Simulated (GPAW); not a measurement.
**PtS2: relaxation of cell and atoms with BLYP+D3(BJ)**

The system is PtS2.

```xyz
3
Lattice="3.5432 0.0000 0.0000 -1.7716 3.0685 0.0000 0.0000 0.0000 5.0388" Properties=species:S:1:pos:R:3 pbc="T T T"
Pt    0.0000    0.0000    0.0000
S     1.7716    1.0228    3.8950
S     0.0000    2.0457    1.1438
```

* Program: GPAW 26.7.0
* Task: relaxation of cell and atoms
* Functional: BLYP
* Dispersion: D3(BJ)
* Potentials or basis: PAW data sets generated in the run's folder for this functional
* Cutoff: 600 eV
* Basis: pw
* k mesh: 9 × 9 × 5
* Occupations: fermi-dirac, width 0.05 eV
* Spin: no spin polarisation
* Eigensolver: davidson
* Maxiter: 150
* Optimizer: BFGS
* Fmax: 0.01 eV/Å
* Max steps: 40
* Convergence: density=1e-05 forces=0.0001

```yaml
Relaxed_volume: 17.31 Å³/atom
Relaxed_cell: a = 3.603 Å, b = 3.603 Å, c = 4.618 Å, α = 90.00°, β = 90.00°, γ = 120.00°
Space_group_after_relaxing_to_0.05_Å: P-3m1 (No. 164)
Energy_gained_by_relaxing: 97.0 meV/atom
Ionic_steps: 15
Pressure_after_relaxing: 0.0 GPa
Band_gap_on_the_k_mesh: none (metal or under the smearing width)
Dispersion_energy_per_atom: -0.994 eV
```

Step by step:
```tsv
step	energy change (eV)	largest force (eV/Å)	pressure (GPa)	volume (Å³)
1	0.0000	1.8665	10.03	54.78
2	-0.1265	1.2225	5.10	55.69
3	-0.2117	0.3178	-1.30	56.92
4	-0.2173	0.1814	-2.04	56.93
5	-0.2270	0.0085	-2.71	56.57
6	-0.2401	0.1844	-2.67	55.60
7	-0.2517	0.2499	-1.47	54.18
8	-0.2583	0.1696	0.01	53.26
9	-0.2635	0.0369	1.15	52.77
10	-0.2696	0.0919	1.89	52.43
11	-0.2792	0.2045	2.22	51.98
12	-0.2874	0.1862	1.55	51.68
13	-0.2904	0.0858	0.53	51.79
14	-0.2910	0.0134	0.03	51.91
15	-0.2911	0.0002	-0.01	51.92
```

Final structure:
```yaml
crystal:
  lattice:
    - [3.60299, 0.00000, 0.00000]
    - [-1.80149, 3.12028, 0.00000]
    - [0.00000, 0.00000, 4.61795]
  atoms:
    - { symbol: Pt, position: [0.00000, 0.00000, 0.00000] }
    - { symbol: S, position: [0.66667, 0.33333, 0.73488] }
    - { symbol: S, position: [0.33333, 0.66667, 0.26512] }
```

Levels at points of the mesh, in eV from the Fermi level:
| k point | band 10 | band 11 | band 12 | band 13 | band 14 | band 15 | band 16 | band 17 | band 18 | band 19 |
| --- | --- | --- | --- | --- | --- | --- | --- | --- | --- | --- |
| (0.00, 0.00, 0.00) | -4.03 | -2.40 | -1.49 | -1.49 | 0.18 | 1.02 | 1.02 | 3.84 | 4.97 | 7.55 |

Run time: 11 min on 1 thread of Arm Neoverse V1 (shared host), peak memory 0.41 GiB.

Caveat: the real-space grid changes only in steps as the cell moves; pairwise dispersion overbinds metals, which lowers pressure and volume. The run has no spin-orbit coupling, so splittings on Pt are missing.
